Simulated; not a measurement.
BiO:

```
Bi O
1.0
     1.99990    1.15464    3.12233
    -1.99990    1.15464    3.12233
     0.00000   -2.30928    3.12233
Bi O
1 1
Cartesian
  0.0000 0.0000 0.0681
  0.0000 0.0000 2.5078
```

The cell comes from a database or a generator and needn't be the stable form of this composition.

Base run:

* Program: an electronic-structure code
* Functional: PBEsol
* Potentials or basis: all-electron PAW datasets made for the crystal
* Cutoff: 280 eV
* Density cutoff: 1120 eV
* k mesh: 8 × 8 × 8
* Occupations: fermi-dirac, width 0.05 eV
* Spin: no spin polarisation

Its results: band gap on the k mesh none (metal or under the smearing width); pressure -2.9 GPa; largest force 0.035 eV/Å.

Problem. After a change of settings the same cell gave: band gap on the k mesh none (metal or under the smearing width); pressure 0.4 GPa; largest force 0.014 eV/Å. Which change was it?
A. potentials or basis from all-electron PAW datasets made for the crystal to all-electron LAPW, inner shells corrected to Dirac's equation; cutoff from 280 eV to 295 eV; density cutoff from 1120 eV to 1181 eV
B. potentials or basis from all-electron PAW datasets made for the crystal to all-electron LAPW, scalar-relativistic; cutoff from 280 eV to 295 eV; density cutoff from 1120 eV to 1180 eV
C. functional from PBEsol to PBE
D. functional from PBEsol to LDA; potentials or basis from all-electron PAW datasets made for the crystal to all-electron LAPW, scalar-relativistic; cutoff from 280 eV to 295 eV; density cutoff from 1120 eV to 1181 eV

Solution. C.

PBE binds less tightly than PBEsol, so the same cell stands under more pressure.

Caveats: the program warned that the printed levels may be off, so bands, gaps and densities of states are rough; spin-orbit coupling is left out, which moves the levels of the heavy elements; an odd number of electrons without spin polarisation forces a metal; a magnetic or distorted state may lie lower.

Not every run made on this cell is shown here.

Cost: 7 timed runs behind this (inputs of 2 atoms) took 17 to 75 s of wall time each (median 46 s), on one thread of various Arm Neoverse and Intel Xeon processors. Among them: LDA band structure, 41 s; PBE band structure, 46 s; PBEsol single point, 51 s; PBEsol band structure (2 runs), 73 to 75 s each. Launch command: `dft run input.yaml --threads 1 --pin off --max-ram 3072MiB --backend cpu --events-out ev --progress --plain --runs-dir out`. This isn't a like-for-like benchmark. The hosts were shared, so the times are rough. The program was a development build.
